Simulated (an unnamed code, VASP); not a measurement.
# Cross-check of FeSe2 between VASP and the unnamed code, part 2 of 2

One calculation is typed for both programs; each brings its own data sets. How far apart do they land? The cell is taken from a series of runs on this material, whose earlier steps may have relaxed, scaled, displaced or heated it; both programs get it as it stands.

VASP 6.6.1 and the unnamed code.

So far: The structure; VASP: relaxation of cell and atoms, r2SCAN.

## Step 3: unnamed code: relaxation of cell and atoms, r2SCAN

Level of this step: the unnamed code beside VASP: Kohn-Sham DFT, plane waves, r2SCAN (unnamed code).

The unnamed code runs on its default PAW (the set named soft_2) files.

The same cell, functional, mesh and smearing now go to the unnamed code, which takes its cutoff from its data sets.

File input.yaml:

```yaml
crystal:
  lattice:
    - [5.7663343, 0.0, 0.0]
    - [0.0, 5.7663343, 0.0]
    - [0.0, 0.0, 5.7663343]
  atoms:
    - { symbol: Fe, position: [0.5, 0.5, 0.0] }
    - { symbol: Fe, position: [0.5, 0.0, 0.5] }
    - { symbol: Fe, position: [0.0, 0.5, 0.5] }
    - { symbol: Fe, position: [0.0, 0.0, 0.0] }
    - { symbol: Se, position: [0.12273185, 0.87726815, 0.37726815] }
    - { symbol: Se, position: [0.87726815, 0.37726815, 0.12273185] }
    - { symbol: Se, position: [0.37726815, 0.12273185, 0.87726815] }
    - { symbol: Se, position: [0.62273185, 0.62273185, 0.62273185] }
    - { symbol: Se, position: [0.87726815, 0.12273185, 0.62273185] }
    - { symbol: Se, position: [0.12273185, 0.62273185, 0.87726815] }
    - { symbol: Se, position: [0.62273185, 0.87726815, 0.12273185] }
    - { symbol: Se, position: [0.37726815, 0.37726815, 0.37726815] }
kpoints:
  mp_grid: { grid: [6, 6, 6] }
hamiltonian:
  xc: r2scan
scf:
  occupations: { method: gaussian, width: 0.01 }
output:
  forces: true
  stress: true
  eigenvalues: true
relax:
  adjacent_minimum: "off"
  f_tol: 0.005
  max_steps: 60
  cell: { stress_tol: 0.03 }
```

Started as:

```bash
dft run input.yaml --threads 8 --pin off --max-ram 16384MiB --backend cpu --events-out ev --progress --plain --runs-dir out
```

Numbers of over 12 decimals in the logs are rounded to 6 here.

Log:

```text
Engine: dft, aarch64-unknown-linux-gnu
Pseudopotentials: kind: paw
Pseudopotential: Fe, paw, valence charge 16, recommended cutoff 500 eV (meta_gga), Fe.paw
Pseudopotential: Se, paw, valence charge 16, recommended cutoff 500 eV (meta_gga), Se.paw
Functional definition: r2SCAN
  parameter k0 = 0.174
  parameter k1 = 0.065
  parameter a1 = 4.9479
  exchange = r2scan_x(k0 = k0, k1 = k1, a1 = a1)
  correlation = r2scan_c
Crystal: 12 atoms, lattice volume = 191.734 Å³
Basis set: ecut = 500 eV, 4945 PW (Γ), exchange–correlation on 180×180×180 points (64 copies of the dense FFT grid, shifted against one another)
Bands: 116, of which v1, the nominal top of the filled ones, is band 96 counted from 1 (95 counted from 0)
Symmetry: 24 space group operations
Space group: Pa-3 (ITA 205), of the structure as read, at distance tolerance 5.8e-5 Å
k-points: 24 of 216
Non-local potential: Fe, projectors of the file, l = 0: 3, l = 1: 2, l = 2: 3, l = 3: 1
Non-local potential: Se, projectors of the file, l = 0: 2, l = 1: 2, l = 2: 3, l = 3: 1
PAW form: soft (Blöchl's): semilocal exchange-correlation on the pseudo side does not see the compensation charge
PAW frozen core: Fe, regenerated for the run's functional (the file was generated under x = pbe(κ = 0.804, μ = 0.219515), c = pbe(β = 0.066725))
PAW frozen core: Se, regenerated for the run's functional (the file was generated under x = pbe(κ = 0.804, μ = 0.219515), c = pbe(β = 0.066725))
PAW one-centre angular grid: Fe, 590 points (default); XC on 160 Gauss nodes
PAW one-centre angular grid: Se, 590 points (default); XC on 160 Gauss nodes
Initial density: superposition of atomic densities (neutral atoms: chi_scale 0, normalization atom), corrected by the library's trained network
Initial wavefunctions: pseudopotential atomic-orbital guess
Functional: x = r2scan, c = r2scan; τ floored in thin density (d = 2e-4 eV/Å³)
SCF iter   1: F=—  HF=-61771.271851 eV  |F-HF|=—  |Δ(HF+E_count)|=         —  Δρ=1.15e-2  dr2=8.85e-2  dr2_τ=2.73e-1  ethr=1.77e-3  ⟨swp⟩=5.2  Hψ=9187  notcnv=0  defer=36
preconditioner: auto → Resta (q_TF=auto, 2.729 Å⁻¹)  ε∞=7.4  [insulator: Δε(μ)=0.389 eV  Ē_g=9.483 eV  σ=0.010 eV  W_gap=1.00  n_scr=80 (ndim 8)  ℏωp=24.0 eV  f_vac=0.000  D(μ)=0.00/eV (n_scr^D=0)  ε∞_Penn≈7.4]
SCF iter   2: F=—  HF=-61771.817455 eV  |F-HF|=—  |Δ(HF+E_count)|=   5.46e-1  Δρ=1.57e-2  dr2=3.22e-1  dr2_τ=5.31e-3  ethr=4.61e-5  ⟨swp⟩=3.0  Hψ=5777  notcnv=0  defer=351
SCF iter   3: F=—  HF=-61771.812844 eV  |F-HF|=—  |Δ(HF+E_count)|=   4.61e-3  Δρ=9.24e-3  dr2=1.21e-1  dr2_τ=2.17e-3  ethr=4.61e-5  ⟨swp⟩=3.1  Hψ=4997  notcnv=0  defer=351
SCF iter   4: F=—  HF=-61771.816119 eV  |F-HF|=—  |Δ(HF+E_count)|=   3.27e-3  Δρ=4.52e-3  dr2=3.14e-2  dr2_τ=5.27e-4  ethr=4.61e-5  ⟨swp⟩=2.0  Hψ=2869  notcnv=0  defer=351
SCF iter   5: F=—  HF=-61771.814761 eV  |F-HF|=—  |Δ(HF+E_count)|=   1.36e-3  Δρ=1.39e-3  dr2=2.95e-3  dr2_τ=4.03e-5  ethr=1.64e-5  ⟨swp⟩=2.0  Hψ=2997  notcnv=0  defer=351
SCF iter   6: F=—  HF=-61771.814651 eV  |F-HF|=—  |Δ(HF+E_count)|=   1.10e-4  Δρ=2.14e-4  dr2=7.11e-5  dr2_τ=3.67e-6  ethr=1.53e-6  ⟨swp⟩=2.0  Hψ=3496  notcnv=0  defer=353
SCF iter   7: F=—  HF=-61771.814597 eV  |F-HF|=—  |Δ(HF+E_count)|=   5.36e-5  Δρ=7.83e-5  dr2=6.98e-6  dr2_τ=1.50e-7  ethr=3.70e-8  ⟨swp⟩=2.0  Hψ=4222  notcnv=0  defer=353
SCF iter   8: F=—  HF=-61771.814599 eV  |F-HF|=—  |Δ(HF+E_count)|=   1.93e-6  Δρ=3.14e-5  dr2=1.66e-6  dr2_τ=2.13e-8  ethr=3.64e-9  ⟨swp⟩=2.0  Hψ=3353  notcnv=0  defer=353
SCF iter   9: F=-61771.814599 eV  HF=-61771.814599 eV  |F-HF|=2.94e-8  |Δ(HF+E_count)|=   6.38e-8  Δρ=4.42e-6  dr2=3.36e-8  dr2_τ=7.11e-10  ethr=5.21e-11  ⟨swp⟩=8.0  Hψ=13280  notcnv=0
SCF 1 converged in 9 iterations: F = -61771.814599 eV  dr2 = 3.36e-8
  greatest PAW one-centre occupation: 1.002 electrons in one spin orbital (limit 2), on the Fe atom at site 2 (counted from 0), in its partial waves of l = 1
relax step   1: F+E_penalty+E_count = -61771.81459928 eV  Δ(F+E_penalty+E_count) = +0.000e0 eV  max|allowed force component| = 2.113e-2 eV/Å  Δτ_max = 0.0000 Å  P = +0.238 GPa  Ω = 191.734 Å³  (9 SCF iters, dr2 threshold 1.00e-7 eV, accepted)
Crystal: 12 atoms, lattice volume = 192.081 Å³
Initial density: handed on by an earlier stage of this run
Initial wavefunctions: those handed on with the density
iter 1 solved again at ethr=1.96e-7 eV; its pass at ethr=3.10e-3 eV (dr2=3.77e-4 eV) is discarded
SCF iter   1: F=—  HF=-61771.814833 eV  |F-HF|=—  |Δ(HF+E_count)|=         —  Δρ=4.25e-4  dr2=3.77e-4  dr2_τ=3.90e-4  ethr=1.96e-7  ⟨swp⟩=2.2  Hψ=11328  notcnv=0
preconditioner: auto → Resta (q_TF=auto, 2.728 Å⁻¹)  ε∞=7.4  [insulator: Δε(μ)=0.456 eV  Ē_g=9.470 eV  σ=0.010 eV  W_gap=1.00  n_scr=80 (ndim 8)  ℏωp=24.0 eV  f_vac=0.000  D(μ)=0.00/eV (n_scr^D=0)  ε∞_Penn≈7.4]
[...]
relax step   4: F+E_penalty+E_count = -61771.81529312 eV  Δ(F+E_penalty+E_count) = -1.156e-4 eV  max|allowed force component| = 8.750e-5 eV/Å  Δτ_max = 0.0000 Å  P = +0.002 GPa  Ω = 192.165 Å³  stress off target by 2.14e-3 GPa  SCF on the basis re-selected at this cell (its energy is not comparable with the rows above)  (6 SCF iters)
basis re-selected at this cell: Δ(F+E_penalty+E_count) = -1.156e-4 eV, ΔP = +0.001 GPa vs the last step (what re-selecting the basis moved, of the pressure what is left beyond the Pulay correction that the steps carried, after the strain that the cell walked since its last selection, with what the two solves' SCF thresholds leave and, on support functions, any second-order correction that the steps lacked; it is no m [...]
SCF converged after 6 iterations
Free energy (F): -61771.815293 eV
Harris-Foulkes:  -61771.815293 eV  (|F-HF|=0.00e0)
Internal energy: -61771.815293 eV  (E = F + TS)
E sigma→0 (E₀):  -61771.815293 eV
Fermi energy:    13.887250 eV
--- Per-component energies (eV) ---
  E_band       = -3685.397274
  E_kinetic    = 2376.673412
  E_local      = -25762.521810  (includes V_loc(G=0)·N_el)
  E_nonlocal   = -3873.324180
  E_hartree    = 12323.333075
  E_xc         = -1246.910802
  E_vxc        = -1528.465135  (∫ρ·V_xc dr)
  E_paw        = -20917.053373  (= ΣΔE_a)
  E_vpaw       = 366.495162  (= ΣTr[D̂ρ^β])
  E_aug_tail   = -0.000535  (compensation charges beyond the density's cutoff)
  E_vtau       = 89.079949  (kinetic-family band-sum trace: ∫τ·v_τ [+ j·A + Jᵃ·Aᵃ] dr)
  E_ewald      = -24656.735018
  E_core_change = -15.276062  (= ΣΔE_core)
  E_smearing   = -0.000000  (= −TS)
  E_closure    = -0.000000  (closes the sum)
  Σ components = -61771.815293   (vs F -61771.815293, Δ=0.00e0)
--- Forces (eV/Å), atoms counted from 1 ---
  atom   1  Fe    -0.00000000    -0.00000000     0.00000000
  atom   2  Fe     0.00000000     0.00000000     0.00000000
  atom   3  Fe     0.00000000    -0.00000000     0.00000000
  atom   4  Fe    -0.00000000    -0.00000000     0.00000000
  atom   5  Se     0.00008750    -0.00008750    -0.00008750
  atom   6  Se    -0.00008750    -0.00008750     0.00008750
  atom   7  Se    -0.00008750     0.00008750    -0.00008750
  atom   8  Se     0.00008750     0.00008750     0.00008750
  atom   9  Se    -0.00008750     0.00008750     0.00008750
  atom  10  Se     0.00008750     0.00008750    -0.00008750
  atom  11  Se     0.00008750    -0.00008750     0.00008750
  atom  12  Se    -0.00008750    -0.00008750    -0.00008750
  max |Σ_I F_I| component: 9.07e-18 eV/Å
--- Stress (GPa, compression-positive) ---
        0.002142      -0.000000      -0.000000
       -0.000000       0.002142      -0.000000
       -0.000000      -0.000000       0.002142
  P = ⅓ Tr σ = 0.0021 GPa (0.021 kbar)
--- Band table (eV; the first three rows and the last of 24) ---
  k-point 0: bands = [... 92 lower, 13.5172, 13.6540, 13.6540, 13.6540, 14.1203, 15.1595, 15.1595, 15.1595, ... 16 higher]
  k-point 1: bands = [... 92 lower, 13.5502, 13.5770, 13.6138, 13.6227, 14.4255, 15.1339, 15.1954, 15.2380, ... 16 higher]
  k-point 2: bands = [... 92 lower, 13.4929, 13.6046, 13.6050, 13.6395, 14.9117, 15.1497, 15.3163, 15.5616, ... 16 higher]
  k-point 23: bands = [... 92 lower, 13.3086, 13.3086, 13.3086, 13.3086, 15.1776, 15.1776, 15.1776, 15.1776, ... 16 higher]
--- Relaxed structure (3 steps of the walk, 3 accepted, 1 SCFs on fresh bases) ---
  F+E_penalty+E_count = -61771.81529312 eV   max|allowed force component| = 8.750e-5 eV/Å   (the final SCF, on the basis selected at the relaxed cell)
  cell:  # Å, volume = 192.1652 Å³
    - [5.770652, 0, 0]
    - [0, 5.770652, 0.0]
    - [0.0, 0.0, 5.770652]
  atoms:
    - { symbol: Fe, position: [0.5, 0.5, 0] }
    - { symbol: Fe, position: [0.5, 0, 0.5] }
    - { symbol: Fe, position: [0, 0.5, 0.5] }
    - { symbol: Fe, position: [0, 0, 0] }
    - { symbol: Se, position: [0.122450, 0.877550, 0.377550] }
    - { symbol: Se, position: [0.877550, 0.377550, 0.122450] }
    - { symbol: Se, position: [0.377550, 0.122450, 0.877550] }
    - { symbol: Se, position: [0.622450, 0.622450, 0.622450] }
    - { symbol: Se, position: [0.877550, 0.122450, 0.622450] }
    - { symbol: Se, position: [0.122450, 0.622450, 0.877550] }
    - { symbol: Se, position: [0.622450, 0.877550, 0.122450] }
    - { symbol: Se, position: [0.377550, 0.377550, 0.377550] }
```

Wall time 42 s (8 threads of Arm Neoverse V2, shared host); peak memory 2 GiB.

## Step 4: Differences

Known differences besides the potentials themselves: VASP keeps PBE cores, the unnamed code makes them for the functional; the data sets hold 192 valence electrons in the unnamed code (on its default PAW (the set named soft_2) files) and 80 in VASP; the cutoff is 500 eV in the unnamed code and 660 eV in VASP; the unnamed code adds a Pulay correction to the stress that steers its cell, VASP none. Total energies have different zeros and are not compared.

Both answers:

```csv
quantity,unnamed code,VASP,difference
volume (Å³),192.17,192.15,+0.01 %
"edge a after relaxation, in the typed setting (Å)",5.771,5.771,+0.00 %
```

## Step 5: What came out

- difference in volume (relaxation of cell and atoms, r2SCAN): 0.0069 %

In words: The difference in volume is 0.0069 % (relaxation of cell and atoms, r2SCAN), within the 1.2 % picked in this series as the mark of a large difference, as far as the stopping tolerances let one tell. The data sets hold unlike numbers of valence electrons (192 in the unnamed code and 80 in VASP), so part of the differences may come from the potentials. Such differences can come from data sets, numerical settings and the points named under the comparisons, not from the functional's error against experiment.

[Lines on the potential files, build, host, timing and source positions are cut from VASP's logs without a mark.]

[Logs are printed without paths, hosts, clocks, repeated set-up lines and the standing remarks that a program may print on its own settings, such as how far it seeks lower states.]

[Hosts, paths, dates, database ids (printed as entryN), source tags and the programs' standing remarks are cut or masked in the printed files.]

[VASP runs that did not converge can be left out without a line of their own.]
